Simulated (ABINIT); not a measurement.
GaAs:

```
As Ga
1.0
     2.67506    0.00000    0.00000
     0.00000    5.26948    0.00000
     0.00000    0.00000    2.82210
As Ga
1 1
Direct
  0.00000 0.00000 0.00061
  0.00000 0.50000 0.64939
```

Measurements of this composition are mostly on another form, of space group No. 216.

Base run:

| Property | Result |
| --- | --- |
| Program | ABINIT 10.8.3 (patched build) |
| Functional | PW91 |
| Potentials or basis | JTH PAW PBE v2.0 |
| Cutoff | 544 eV |
| k mesh | 10 × 5 × 9 |
| Occupations | fermi-dirac, width 0.05 eV |
| Spin | no spin polarisation |

Its results: band gap on the k mesh none (metal or under the smearing width); pressure 0.1 GPa; largest force 0.069 eV/Å.

Q: After a change of settings the same cell gave: band gap on the k mesh none (metal or under the smearing width); pressure 5.7 GPa; largest force 0.091 eV/Å. Which change was it?
A. functional from PW91 to BLYP
B. functional from PW91 to r2SCAN
C. functional from PW91 to RPBE
D. functional from PW91 to WC

A: A.

BLYP binds less tightly than PW91, so the same cell stands under more pressure.

Caveats: the PAW data sets were made with another functional, which shifts forces and pressure a little.

Runs at the PBE level aren't shown here.

Cost: 10 timed runs behind this (inputs of 2 atoms) took 55 s to 3.8 min of wall time each (median 62 s), on one thread of Arm Neoverse V1. Of these: WC single point, 56 s; RPBE single point, 62 s; BLYP single point, 62 s; PW91 single point, 64 s; r2SCAN single point, 3.2 min; SCAN single point, 3.8 min. This isn't a like-for-like benchmark. The hosts were shared with other jobs.
